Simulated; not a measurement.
The cell is Rb₂HgO₂ (started from an entry of an open crystallographic database); cell and atoms were relaxed with r2SCAN. Space group I4/mmm (No. 139), tetragonal; conventional cell a = 4.136 Å, c = 14.243 Å, 24.37 Å³ an atom. Rb has 5 O at 2.77–2.95 Å; Hg has 2 O at 1.97 Å; O has 1 Hg at 1.97 Å and 5 Rb at 2.77–2.95 Å.

5 runs of the program on this cell differ in the functional (and in the settings that go with it). Levels are in eV from each run's valence top; v1 is the last filled band, c1 the first empty one.

Run A, mean stress -0.9 GPa (compression positive):
```tsv
point	v2	v1	c1	c2
Γ	0.00	0.00	4.63	7.51
X	-0.17	-0.08	5.22	5.63
P	-0.12	-0.12	5.41	5.41
N	-0.66	-0.37	4.48	6.65
```

Run B, mean stress +1.8 GPa (compression positive):
```tsv
point	v2	v1	c1	c2
Γ	0.00	0.00	2.24	5.04
X	-0.16	-0.08	3.01	3.41
P	-0.11	-0.11	3.19	3.19
N	-0.64	-0.35	2.40	3.93
```

Run C, mean stress +0.3 GPa (compression positive):
```tsv
point	v2	v1	c1	c2
Γ	0.00	0.00	3.65	6.53
X	-0.17	-0.08	4.27	4.68
P	-0.12	-0.12	4.46	4.46
N	-0.65	-0.37	3.58	5.60
```

Run D, mean stress -2.9 GPa (compression positive):
```tsv
point	v2	v1	c1	c2
Γ	0.00	0.00	2.07	4.82
X	-0.16	-0.08	2.89	3.31
P	-0.12	-0.12	3.08	3.08
N	-0.67	-0.36	2.28	3.83
```

Run E, mean stress -0.2 GPa (compression positive):
```tsv
point	v2	v1	c1	c2
Γ	0.00	0.00	5.05	7.97
X	-0.18	-0.08	5.63	6.04
P	-0.12	-0.12	5.82	5.82
N	-0.67	-0.38	4.91	7.10
```

Task: Match the runs to LDA, PBE, HSE06, DDH-PBE0, r2SCAN0.

Result: A is r2SCAN0, B is PBE, C is HSE06, D is LDA, E is DDH-PBE0. In order of the gap: LDA 2.07, PBE 2.24, HSE06 3.55, r2SCAN0 4.45, DDH-PBE0 4.88 eV.

No spin polarisation and no zero-point or thermal motion.

Spin-orbit coupling is left out; in compounds of Pb, Bi, Tl or Hg it can lower a gap by up to about 1 eV, split its edges or invert the bands.

The program warns that its thresholds are loose for a hybrid's stress.
